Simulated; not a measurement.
# Electrostatic potentials at the O nuclei in Li₂Ge₂O₅

Cell: a computed structure from the Materials Project (it need not be an observed phase), taken as it stands.

```cif
data_Li2Ge2O5
_symmetry_space_group_name_H-M 'Ccc2'
_symmetry_Int_Tables_number 37
_cell_length_a 5.9417
_cell_length_b 15.2926
_cell_length_c 4.9491
_cell_angle_alpha 90.000
_cell_angle_beta 90.000
_cell_angle_gamma 90.000
loop_
_atom_site_label
_atom_site_type_symbol
_atom_site_symmetry_multiplicity
_atom_site_Wyckoff_symbol
_atom_site_fract_x
_atom_site_fract_y
_atom_site_fract_z
Li Li 8 d 0.8509 0.0555 0.3952
Ge Ge 8 d 0.6608 0.1457 0.9011
O9 O 8 d 0.1599 0.0661 0.5090
O11 O 4 c 0.7500 0.7500 0.4944
O14 O 8 d 0.6138 0.8654 0.0474
```

One atom of each set is listed; the run and its k-mesh use a cell of 18 atoms with edges of 8.20, 8.20, 4.95 Å.

The numbers come from a DFT calculation (r2SCAN, plane waves and PAW, scalar-relativistic, 500 eV cutoff, Γ-centred 4×4×4 k-points, Fermi–Dirac smearing 0.02 eV).

The potential at a nucleus is that of all electrons and the other nuclei. A higher potential binds the core electrons more strongly, so differences between sites of one element are the initial-state part of core-level shifts.

Question: Rank the O sites by the potential at the nucleus, lowest first, and give each against the lowest.
A. O14: 2 Ge at 1.78–1.79 Å, 1 Li at 2.00 Å
B. O11: 2 Ge at 1.74 Å, angle 149°
C. O9: 1 Ge at 1.70 Å, 3 Li at 1.92–1.94 Å; also 1 Li at 3.04 Å

Answer: C (0.00 V), B (1.14 V), A (1.45 V).

Time and hardware: the run behind this (18 atoms in its input) took 90 s (wall time) on one thread of Arm Neoverse V2. Command: `dft run input.yaml --threads 1 --pin off --max-ram 2560MiB --backend cpu --events-out ev --progress --plain --runs-dir out`. The host was shared, so the time is rough. The program was a development build.
